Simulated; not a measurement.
# BiRh: settings compared

input.yaml:

```yaml
crystal:
  lattice:
    - [4.130837, 0.0, 0.0]
    - [-2.065418, 3.577412, 0.0]
    - [0.0, 0.0, 5.713954]
  atoms:
    - { symbol: Rh, position: [0.0, 0.0, 0.0] }
    - { symbol: Rh, position: [0.0, 0.0, 0.5] }
    - { symbol: Bi, position: [0.33333, 0.66667, 0.25] }
    - { symbol: Bi, position: [0.66666, 0.33333, 0.75] }
  symmetry: { tolerance: 0.0003 }
kpoints:
  mp_grid: { grid: [5, 5, 3], shift: [0, 0, 0] }
magnetization:
  spin_polarized: false
scf:
  occupations: { method: fermi_dirac, width: 0.0977 }
hamiltonian:
  pseudopotentials: { kind: paw }
  xc: pbe
basis:
  ecutwfc: 420
output:
  forces: true
  stress: true
  eigenvalues: true
```

The command:

```bash
dft run input.yaml --threads 1 --pin off --max-ram 2560MiB --backend cpu --events-out ev --progress --plain --runs-dir out
```

Origin of the cell: a database entry, scaled a little.

Output of this run (shortened):

```
Warning: the atoms were moved onto the symmetric positions of the space group found under crystal.symmetry.tolerance 3.0e-4 (fractional; no operation is sought that the atoms, as they stand i […]
Pseudopotentials: kind: paw
Pseudopotential: Rh, paw, valence charge 17, recommended cutoff 420 eV (normal), Rh.paw
Pseudopotential: Bi, paw, valence charge 15, recommended cutoff 420 eV (normal), Bi.paw
Functional definition: PBE
  exchange = pbe_x(kappa = kappa, mu = beta*pi^2/3)
  correlation = pbe_c(beta = beta)
Crystal: 4 atoms, lattice volume = 84.439 Å³
Basis set: ecut = 420 eV, 1639 PW (Γ), exchange–correlation on 60×60×80 points (8 copies of the dense FFT grid, shifted against one another)
Bands: 39, of which v1, the nominal top of the filled ones, is band 32 counted from 1 (31 counted from 0)
Symmetry: 24 space group operations
Space group: P63/mmc (ITA 194), of the structure as read, at distance tolerance 1.3e-3 Å
[… 5 lines left out …]
Initial density: superposition of atomic densities (neutral atoms: chi_scale 0, normalization atom), corrected by the library's trained network
Functional: x = pbe(κ = 0.804, μ = 0.219515), c = pbe(β = 0.066725)
SCF iter   1: F=—  HF=-37599.538765 eV  Δρ=4.89e-3  dr2=1.46e-2
SCF iter   2: F=—  HF=-37599.538651 eV  Δρ=2.28e-3  dr2=3.00e-3
SCF iter   3: F=—  HF=-37599.538414 eV  Δρ=4.33e-4  dr2=1.58e-4
SCF iter   4: F=—  HF=-37599.538399 eV  Δρ=9.11e-5  dr2=9.17e-6
SCF iter   5: F=—  HF=-37599.538380 eV  Δρ=3.53e-5  dr2=1.04e-6
SCF iter   6: F=-37599.538380 eV  HF=-37599.538380 eV  Δρ=9.96e-6  dr2=6.55e-8
SCF 1 converged in 6 iterations: F = -37599.538380 eV  dr2 = 6.55e-8
SCF converged after 6 iterations
Free energy (F): -37599.538380 eV
Harris-Foulkes:  -37599.538380 eV  (|F-HF|=3.79e-8)
Internal energy: -37599.476457 eV  (E = F + TS)
E sigma→0 (E₀):  -37599.507419 eV
Entropy (-TS):   -0.061924 eV (-15.481 meV/atom)
Fermi energy:    15.928873 eV
--- Per-component energies (eV) ---
  E_band       = -411.524007
  E_kinetic    = 1761.091302
  E_local      = -6854.212811  (includes V_loc(G=0)·N_el)
  E_nonlocal   = 1838.430584
  E_hartree    = 2407.424182
  E_xc         = -745.562533
  E_vxc        = -845.221925  (∫ρ·V_xc dr)
  E_paw        = -28508.691261  (= ΣΔE_a)
  E_vpaw       = -1126.457049  (= ΣTr[D̂ρ^β])
  E_aug_tail   = 0.000892  (compensation charges beyond the density's cutoff)
  E_ewald      = -7497.956812
  E_smearing   = -0.061924  (= −TS)
  Σ components = -37599.538380   (vs F -37599.538380, Δ=0.00e0)
--- Forces (eV/Å), atoms counted from 1 ---
  atom   1  Rh     0.000000     0.000000     0.000000
  atom   2  Rh     0.000000    -0.000000     0.000000
  atom   3  Bi     0.000000    -0.000000    -0.000000
  atom   4  Bi     0.000000     0.000000     0.000000
  max |Σ_I F_I| component: 7.40e-17 eV/Å
--- Stress (GPa, compression-positive) ---
        2.575935       0.000000       0.000000
        0.000000       2.575935       0.000000
        0.000000       0.000000       2.920360
  P = ⅓ Tr σ = 2.6907 GPa (26.907 kbar)
```

The same input was run again with these changes:

1. `scf.occupations.width` 0.0977 → 0.1; `scf.algorithm` default → density_mixing
2. `hamiltonian.hubbard` default → { sites: [{ species: Rh, l: d, u_eff: 2.0 }], double_counting: amf }; `scf.initial_density.chi_scale` default → 0.0
3. `scf.mixing.algorithm` default → msr1; `scf.mixing.beta` default → 0.9; `scf.occupations.width` 0.0977 → default; `scf.occupations.method` fermi_dirac → tetrahedron_uncorrected
4. `scf.eigensolver.kind` default → davidson; `hamiltonian.hubbard` default → { sites: [{ species: Rh, l: d, u_eff: 3.0 }], double_counting: fll }

| run | end | SCF iterations | P (GPa) | max force component (eV/Å) | gap on mesh (eV) | moment (μB) | ΔE(σ→0) (meV/atom) |
| --- | --- | --- | --- | --- | --- | --- | --- |
| base | converged | 6 | 2.69 | 0.000 | none | – | 0 |
| 1 | converged | 6 | 2.69 | 0.000 | none | – | 0.01 |
| 2 | converged | 8 | 2.82 | 0.000 | none | – | – |
| 3 | converged | 7 | 3.34 | 0.000 | none | – | 57.50 |
| 4 | converged | 9 | 1.81 | 0.000 | none | – | – |

Energies are compared only where functional, datasets, charge and starting cell are the same.

Caveats of the base run: no moments, though an odd count or open d shells may carry them; no spin-orbit coupling, though heavy elements are present; the k mesh is coarse if the cell is a metal.

Time of the base run: 1.5 s on 1 thread of Arm Neoverse V2 (shared host), peak memory 0.33 GiB, from the program's own first density.
